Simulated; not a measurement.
Input and command of a calculation (plane waves; scalar-relativistic PAW potentials unless the input names others):

```yaml
crystal:
  lattice:
    - [3.6350197006, 0.0, 0.0]
    - [-1.8175098503, 3.148019404, 0.0]
    - [0.0, 0.0, 5.7227454322]
  atoms:
    - { symbol: Zr, position: [-0.0460254069, -0.0336929363, 0.0262111956] }
    - { symbol: S, position: [0.3333333333, 0.6666666667, 0.2552453883] }
    - { symbol: S, position: [0.6666666667, 0.3333333333, 0.7447546117] }
basis:
  ecutwfc: "20 eV"
kpoints:
  mp_grid: { grid: [12, 12, 6] }
hamiltonian:
  xc: pbe
  dispersion: d3bj
scf:
  occupations: { method: gaussian, width: 0.05 }
  max_iter: 100
output:
  forces: true
  eigenvalues: true
  stress: true
```

```bash
dft run input.yaml --threads 2 --pin off --max-ram 5120MiB --backend cpu --events-out ev --progress --plain --runs-dir out
```

Problem. What will the program do with this input?

Solution. The program refuses it, because of a cutoff far too low (basis.ecutwfc: 420 → "20 eV"). With the sound run's settings it is accepted.

Abridged log:
```
Error: inconsistent input (basis.ecutwfc, kpoints): the smallest per-k basis holds n_pw = 9 plane waves (k-point 278, counted from 0 among those solved) but the deck needs at least 13 band(s) per channel, and no run solves more bands than the smallest per-k basis has plane waves; raise basis.ecutwfc until the smallest per-k basis, which caps the automatic band count, holds at least 13 plane waves
```